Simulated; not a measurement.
# LuN (Fm-3m): further runs

The runs below take LuN through single point, equation of state, band structure, with PBE0, HSE06.

Everything below comes from runs of the program. Logs are shortened: lines on timing, memory, paths and dates and some standing lists are left out, and cuts for length are marked.

### 1 The structure

It takes space group Fm-3m (No. 225, cubic). Conventional cell: a = 4.766 Å, b = 4.766 Å, c = 4.766 Å, α = 90.00°, β = 90.00°, γ = 90.00°. Around Lu (site symmetry m-3m) lie 6 N at 2.38 Å. N (site symmetry m-3m) is surrounded by 6 Lu at 2.38 Å.

### 2 Single point, PBE0, 12.72 Å³/atom (volume scaled by 0.94)

The input, input:

```
crystal:
  lattice:
    - [0.0, 2.3343536971, 2.3343536971]
    - [2.3343536971, 0.0, 2.3343536971]
    - [2.3343536971, 2.3343536971, 0.0]
  atoms:
    - { symbol: Lu, position: [0.0, 0.0, 0.0] }
    - { symbol: "N", position: [0.5, 0.5, 0.5] }
hamiltonian:
  xc: pbe0
  pseudopotentials: { kind: paw }
kpoints:
  mp_grid: { grid: [6, 6, 6] }
scf:
  occupations: { method: fermi_dirac, width: 0.05 }
output:
  forces: true
  stress: true
  eigenvalues: true
```

Potentials or basis: built-in PAW.

Log:

```text
Warning: output.stress: scf.convergence.dr2_threshold = 1e-7 eV (the SCF's general default) is looser than the 2e-10 eV advised for a printed stress (1e-10 eV for each atom of the cell: 2). What an SCF threshold leaves in a stress goes as its square root, and in the free energy as the threshold itself, and one threshold admits the most on a small cell: of the crystals measured, under no hybrid functional and no lock of the moments, on runs that ended without the residual-converged pass, on stresses that held no estimate of that error, the worst erred by over 100 MPa in a component at 1e-7 eV an atom and by under 5 at 1e-10. Set scf.convergence.dr2_threshold to 2e-10 eV or tighter. The threshold is an SCF's pass mark: one that does not reach it within its budget of iterations ends unconverged, or closes short of it on a stop that the run arms, and scf.convergence.dr2_threshold's page says what that costs each kind of run
Warning: output.stress: scf.exx.energy_threshold = 1e-6 eV is looser than the 2e-8 eV advised for a stress under a hybrid functional (1e-8 eV for each atom of the cell: 2). Every SCF of the exchange loop can meet its threshold on dr2 while the loop round them stops early: no threshold on dr2 bounds what that leaves in the stress. Set scf.exx.energy_threshold to 2e-8 eV or tighter. The threshold is the loop's pass mark: a loop that does not reach it within its budget of cycles ends unconverged, and scf.exx.energy_threshold's page has the law
GPUs: using 1 of 1 available (devices: 1).
Engine: dft, x86_64-unknown-linux-gnu
Pseudopotentials: kind: paw
Pseudopotential: Lu, paw, valence charge 25, recommended cutoff 420 eV (normal), Lu.paw
Pseudopotential: N, paw, valence charge 5, recommended cutoff 420 eV (normal), N.paw
Functional definition: PBE0
  parameter a = 0.25
  parameter kappa = 0.804
  parameter beta = 0.06672455060314922
  exchange = (1 - a)*pbe_x(kappa = kappa, mu = beta*pi^2/3) + a*exact_x
  correlation = pbe_c(beta = beta)
device memory: the entry about to start is reckoned to put 0.5 GiB on a device that reports 61.8 GiB free (of which the cap on the GPU budget leaves the run 18.0 GiB)
GPU FFT provider: cuFFT
GPU libraries: cuBLAS 13.8.2, cuFFT 12.4.0, cuSOLVER 12.3.4
Crystal: 2 atoms, lattice volume = 25.441 Å³
Basis set: ecut = 420 eV, 531 PW (Γ), exchange–correlation on 48×48×48 points (8 copies of the dense FFT grid, shifted against one another)
Bands: 19, of which v1, the nominal top of the filled ones, is band 15 counted from 1 (14 counted from 0)
Symmetry: 48 space group operations
Space group: Fm-3m (ITA 225), of the structure as read, at distance tolerance 2.9e-5 Å
k-points: 16 of 216
Non-local potential: Lu, projectors of the file, l = 0: 3, l = 1: 2, l = 2: 2, l = 3: 3
Non-local potential: N, projectors of the file, l = 0: 2, l = 1: 2, l = 2: 1
PAW form: soft (Blöchl's): semilocal exchange-correlation on the pseudo side does not see the compensation charge
PAW frozen core: Lu, regenerated for the run's functional, and the local potential with it (the file was generated under x = pbe(κ = 0.804, μ = 0.2195149727645171), c = pbe(β = 0.06672455060314922))
PAW frozen core: N, regenerated for the run's functional, and the local potential with it (the file was generated under x = pbe(κ = 0.804, μ = 0.2195149727645171), c = pbe(β = 0.06672455060314922))
PAW one-centre angular grid: Lu, 590 points (default); XC on 64 Gauss nodes
PAW one-centre angular grid: N, 110 points (default); XC on 64 Gauss nodes
Initial density: superposition of atomic densities (neutral atoms: chi_scale 0, normalization atom), corrected by the library's trained network
Initial wavefunctions: pseudopotential atomic-orbital guess
GPU buffer pool allocated for 13824 grid points (all kernels)
GPU transforms: local potential and band sums: pruned to the plane-wave sphere, on 24×24×24
Functional: x = pbe(κ = 0.804, μ = 0.2195149727645171), c = pbe(β = 0.06672455060314922), warm-up for x = 0.75 pbe(κ = 0.804, μ = 0.2195149727645171) + 0.25 exact, c = pbe(β = 0.06672455060314922)
SCF iter   1: F=—  HF=-15119.891610 eV  |F-HF|=—  |Δ(HF+E_count)|=         —  Δρ=1.64e-3  dr2=4.95e-4  ethr=1.77e-3  ⟨swp⟩=5.1  Hψ=1263  notcnv=0
preconditioner: auto → none  [insulator: Δε(μ)=0.318 eV  Ē_g=14.662 eV  σ=0.050 eV  W_gap=0.92  n_scr=14 (ndim 8)  ℏωp=39.0 eV  f_vac=0.000  D(μ)=0.04/eV (n_scr^D=0)]
SCF iter   2: F=—  HF=-15119.891423 eV  |F-HF|=—  |Δ(HF+E_count)|=   1.87e-4  Δρ=1.01e-3  dr2=1.76e-4  ethr=1.65e-6  ⟨swp⟩=4.5  Hψ=1082  notcnv=0
iter 3 solved again at ethr=5.36e-9 eV; its pass at ethr=5.86e-7 eV (dr2=1.61e-6 eV) is discarded
SCF iter   3: F=—  HF=-15119.891223 eV  |F-HF|=—  |Δ(HF+E_count)|=   2.00e-4  Δρ=1.93e-4  dr2=1.64e-6  ethr=5.36e-9  ⟨swp⟩=2.4  Hψ=1441  notcnv=0
SCF iter   4: F=—  HF=-15119.891226 eV  |F-HF|=—  |Δ(HF+E_count)|=   2.73e-6  Δρ=3.10e-5  dr2=6.45e-8  ethr=5.36e-9  ⟨swp⟩=3.0  Hψ=788  notcnv=0
SCF iter   5: F=-15119.891226 eV  HF=-15119.891226 eV  |F-HF|=6.38e-9  |Δ(HF+E_count)|=   9.29e-9  Δρ=7.96e-6  dr2=8.76e-9  ethr=2.15e-10  ⟨swp⟩=4.1  Hψ=922  notcnv=0
SCF 1 converged in 5 iterations: F = -15119.891226 eV  dr2 = 8.76e-9
[... 17 lines left out ...]
SCF iter   4: F=—  HF=-15117.527356 eV  |F-HF|=—  |Δ(HF+E_count)|=   2.58e-4  Δρ=1.26e-3  dr2=5.98e-4  ethr=2.03e-6  ⟨swp⟩=3.9  Hψ=798  notcnv=0
SCF iter   5: F=-15117.527384 eV  HF=-15117.527386 eV  |F-HF|=2.16e-6  |Δ(HF+E_count)|=   3.01e-5  Δρ=1.23e-4  dr2=4.89e-6  ethr=7.07e-7  ⟨swp⟩=4.0  Hψ=705  notcnv=0
SCF 2 stopped early in 5 iterations: F = -15117.527384 eV  dr2 = 4.89e-6
hybrid outer 1: dexx = +3.986e-2 eV, tail = 8.04e-4 eV
GPU FFT provider: cuFFT
GPU libraries: cuBLAS 13.8.2, cuFFT 12.4.0, cuSOLVER 12.3.4
GPU buffer pool allocated for 13824 grid points (all kernels)
GPU transforms: local potential and band sums: pruned to the plane-wave sphere, on 24×24×24
Exchange kernel: α = 0.2500, full range, Wigner–Seitz truncation, v(0) = 10795.2976 eV·Å³, q-mesh 6×6×6, nearest image of the exchange supercell L = 19.81 Å, pair-density grid 15×15×15, without the augmentation charges, whose exchange is taken in its separable form by FFT convolution over the k-point mesh (sized by the pseudopotential files, 20×20×20 at the most), smooth part of the exact exchange by density-matrix convolution in up to 2.00 GiB of GPU memory as planned if the GPU has room (build and FFT work areas not counted)
Frozen-core exchange: fock
SCF iter   1: F=—  HF=-15117.526236 eV  |F-HF|=—  |Δ(HF+E_count)|=         —  Δρ=1.49e-4  dr2=5.89e-6  ethr=1.34e-5  ⟨swp⟩=2.9  Hψ=629  notcnv=0
preconditioner: auto → none  [insulator: Δε(μ)=1.332 eV  Ē_g=18.318 eV  σ=0.050 eV  W_gap=1.00  n_scr=14 (ndim 8)  ℏωp=39.0 eV  f_vac=0.000  D(μ)=0.00/eV (n_scr^D=0)]
SCF iter   2: F=—  HF=-15117.526245 eV  |F-HF|=—  |Δ(HF+E_count)|=   9.29e-6  Δρ=7.09e-5  dr2=1.15e-6  ethr=1.76e-8  ⟨swp⟩=4.8  Hψ=1073  notcnv=0
SCF iter   3: F=—  HF=-15117.526246 eV  |F-HF|=—  |Δ(HF+E_count)|=   1.01e-6  Δρ=8.22e-5  dr2=1.81e-6  ethr=3.74e-9  ⟨swp⟩=4.1  Hψ=854  notcnv=0
SCF iter   4: F=—  HF=-15117.526245 eV  |F-HF|=—  |Δ(HF+E_count)|=   7.83e-7  Δρ=3.02e-5  dr2=2.32e-7  ethr=3.74e-9  ⟨swp⟩=3.0  Hψ=603  notcnv=0
SCF iter   5: F=-15117.526245 eV  HF=-15117.526245 eV  |F-HF|=3.61e-9  |Δ(HF+E_count)|=   8.61e-8  Δρ=3.27e-6  dr2=2.95e-9  ethr=7.49e-10  ⟨swp⟩=4.0  Hψ=722  notcnv=0
SCF 3 converged in 5 iterations: F = -15117.526245 eV  dr2 = 2.95e-9
  Residual-converged pass: ⟨swp⟩=4.4  Hψ=955  notcnv=0  max |occ|·‖R‖ = 2.1e-6 eV (tolerance 2.4e-6 eV)  dr2=2.98e-9  dr2_onsite=1.52e-9  max |Δocc| = 2.2e-16
hybrid outer 2: dexx = +3.500e-6 eV, tail = 3.89e-7 eV, Δε = 2.63e-2 eV (about 1.75e-3 eV left of the loop's levels)
GPU FFT provider: cuFFT
GPU libraries: cuBLAS 13.8.2, cuFFT 12.4.0, cuSOLVER 12.3.4
GPU buffer pool allocated for 13824 grid points (all kernels)
GPU transforms: local potential and band sums: pruned to the plane-wave sphere, on 24×24×24
Exchange kernel: α = 0.2500, full range, Wigner–Seitz truncation, v(0) = 10795.2976 eV·Å³, q-mesh 6×6×6, nearest image of the exchange supercell L = 19.81 Å, pair-density grid 15×15×15, without the augmentation charges, whose exchange is taken in its separable form by FFT convolution over the k-point mesh (sized by the pseudopotential files, 20×20×20 at the most), smooth part of the exact exchange by density-matrix convolution in up to 2.00 GiB of GPU memory as planned if the GPU has room (build and FFT work areas not counted)
Frozen-core exchange: fock
SCF iter   1: F=—  HF=-15117.526245 eV  |F-HF|=—  |Δ(HF+E_count)|=         —  Δρ=3.52e-6  dr2=1.82e-9  ethr=6.49e-9  ⟨swp⟩=4.8  Hψ=687  notcnv=0
preconditioner: auto → none  [insulator: Δε(μ)=1.335 eV  Ē_g=18.319 eV  σ=0.050 eV  W_gap=1.00  n_scr=14 (ndim 8)  ℏωp=39.0 eV  f_vac=0.000  D(μ)=0.00/eV (n_scr^D=0)]
SCF iter   2: F=-15117.526245 eV  HF=-15117.526245 eV  |F-HF|=2.81e-9  |Δ(HF+E_count)|=   2.56e-9  Δρ=3.38e-6  dr2=2.42e-9  ethr=5.18e-12  ⟨swp⟩=4.6  Hψ=1057  notcnv=0
SCF 4 converged in 2 iterations: F = -15117.526245 eV  dr2 = 2.42e-9
  Residual-converged pass: ⟨swp⟩=2.0  Hψ=454  notcnv=0  max |occ|·‖R‖ = 2.3e-6 eV (tolerance 2.4e-6 eV)  dr2=2.42e-9  dr2_onsite=1.05e-9  max |Δocc| = 4.0e-21
hybrid outer 3: dexx = +2.739e-9 eV, tail = 7.06e-9 eV, Δε = 3.72e-4 eV (about 1.50e-4 eV left of the loop's levels), ΔF = 2.34e-27 eV/Å (tail inf)
hybrid SCF converged: 3 outer / 12 inner (+5 warm-up), last move |dexx| = 2.74e-9 eV, tail = 7.06e-9 eV
Stability not checked: this state was not tested for a lower state beside it, because the functional holds exact exchange (a hybrid, or Hartree-Fock), whose exchange loop this test does not read (fock_operator; see scf.lower_state_search)
Free energy (F): -15117.526245 eV
Frozen-core exchange: fock
Harris-Foulkes:  -15117.526245 eV  (|F-HF|=2.81e-9)
Internal energy: -15117.526245 eV  (E = F + TS)
E sigma→0 (E₀):  -15117.526245 eV
Entropy (-TS):   -0.000000 eV (-0.000 meV/atom)
Fermi energy:    17.504274 eV
--- Per-component energies (eV) ---
  E_band       = 111.473156
  E_kinetic    = 553.070062
  E_local      = -6017.196064  (includes V_loc(G=0)·N_el)
  E_nonlocal   = 609.048101
  E_hartree    = 2522.228309
  E_xc         = -216.713961
  E_vxc        = -260.857801  (∫ρ·V_xc dr)
  E_exx        = -132.976991  (= α·E_x^exact, valence–valence)
  E_paw        = -7420.636065  (= ΣΔE_a)
  E_vpaw       = 448.903499  (= ΣTr[D̂ρ^β])
  E_aug_tail   = 0.000157  (compensation charges beyond the density's cutoff)
  E_ewald      = -5015.970196
  E_core_change = 1.620403  (= ΣΔE_core)
  E_smearing   = -0.000000  (= −TS)
  E_closure    = -0.000000  (closes the sum)
  Σ components = -15117.526245   (vs F -15117.526245, Δ=0.00e0)
--- Forces (eV/Å), atoms counted from 1 ---
  atom   1  Lu     0.00000000     0.00000000    -0.00000000
  atom   2  N     -0.00000000     0.00000000    -0.00000000
  max |Σ_I F_I| component: 8.08e-28 eV/Å
--- Stress (GPa, compression-positive) ---
       12.015388       0.000000      -0.000000
        0.000000      12.015388       0.000000
       -0.000000       0.000000      12.015388
  P = ⅓ Tr σ = 12.0154 GPa (120.154 kbar)
--- Band table (eV; the first three rows and the last of 16) ---
  k-point 0: bands = ["-40.1172", "-9.2209", "-9.2209", "-9.2209", "1.0113", "11.2119", "11.2119", "11.2119", "11.3466", "11.5305", "11.5305", "11.5305", "16.8369", "16.8369", "16.8369", "22.0313", "22.0313", "22.0313", "22.7220"]
  k-point 1: bands = ["-40.0995", "-9.5565", "-9.2432", "-9.2432", "1.6301", "11.1695", "11.2555", "11.2555", "11.3674", "11.4992", "11.4992", "11.5311", "14.9557", "15.7611", "15.7611", "22.2373", "22.8927", "22.8927", "24.4733"]
  k-point 2: bands = ["-40.0638", "-10.1536", "-9.2870", "-9.2870", "2.8989", "11.0522", "11.3777", "11.3777", "11.4113", "11.4503", "11.4503", "11.5324", "12.4480", "14.2396", "14.2396", "23.3307", "24.9314", "24.9314", "26.6342"]
  k-point 15: bands = ["-40.0228", "-10.0201", "-9.7296", "-9.6363", "2.4365", "11.2781", "11.3570", "11.4143", "11.4563", "11.4621", "11.4876", "11.5023", "14.1674", "14.2939", "14.7207", "21.0704", "25.3570", "27.5641", "28.5313"]
```

Wall time 26 s (1 × NVIDIA H100 80GB HBM3 with 2 threads of AMD EPYC 7R13 (Zen 3), shared host); peak memory 1.9 GiB.

What came out:

```
Free energy            : -15117.5262 eV
Pressure               : 12.0 GPa
Band gap on the k mesh : 1.33 eV, indirect (least direct gap 2.05 eV)
```

Caveat: the pressure holds a Pulay correction of +0.4 GPa for the finite cutoff; spin-orbit coupling is left out, which moves the levels of the heavy elements; the PAW data sets come from PBE, with cores solved anew for the run's functional, which leaves a small shift of forces and pressure; the thresholds are loose for stress.

(Part 1 of 2 ends here.)
